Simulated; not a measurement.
Here is a calculation.

File input.yaml:

```yaml
crystal:
  lattice:
    - [3.9755720963, 2.29529762, 2.6165425814]
    - [-3.9755720963, 2.29529762, 2.6165425814]
    - [0.0, -4.59059524, 2.6165425814]
  atoms:
    - { symbol: Si, position: [0.298089, 0.511038, 0.717163] }
    - { symbol: Si, position: [0.501995, 0.722796, 0.281917] }
    - { symbol: Si, position: [0.724998, 0.28199, 0.505981] }
    - { symbol: O, position: [0.328828, 0.664412, -0.002288] }
    - { symbol: O, position: [0.656885, -0.005824, 0.317369] }
    - { symbol: O, position: [0.003164, 0.336777, 0.662263] }
    - { symbol: O, position: [0.693337, 0.497398, 0.319004] }
    - { symbol: O, position: [0.49368, 0.311136, 0.692762] }
    - { symbol: O, position: [0.316521, 0.691243, 0.504829] }
hamiltonian:
  xc: pbe
  pseudopotentials: { kind: paw }
kpoints:
  mp_grid: { grid: [5, 5, 5] }
scf:
  occupations: { method: fermi_dirac, width: 0.05 }
output:
  forces: true
  stress: true
  eigenvalues: true
  write_density: true
  write_potential: true
  elf: true
  volumetric_format: npy
```

Potentials or basis: built-in PAW.

The run is started by

```console
$ dft run input.yaml --threads 4 --pin off --max-ram 11264MiB --backend cpu --events-out ev --progress --plain --runs-dir out
```

Problem. What does it give for the band gap on the k mesh?

Solution. 5.64 eV, indirect (least direct gap 5.70 eV).

Problem. Predict the pressure.

Solution. 5.8 GPa.

Problem. What does it give for the largest force?

Solution. 4.349 eV/Å.

Stress tensor (GPa, compression positive):
```
 4.21 -2.70 -0.33
-2.70  6.56  0.71
-0.33  0.71  6.57
```

Caveat: odd divisions of the mesh miss points on the zone boundary, where band edges often lie, so the gap on the mesh can be too wide; the pressure holds a Pulay correction of +0.5 GPa for the finite cutoff. A k mesh can miss the band edges.

Run time: the PBE single point behind this (9 atoms in its input) took 12 s (wall time) on 4 threads of Arm Neoverse V1, with a peak memory of 0.54 GiB. The host was shared, so the time is rough. The program was a development build.
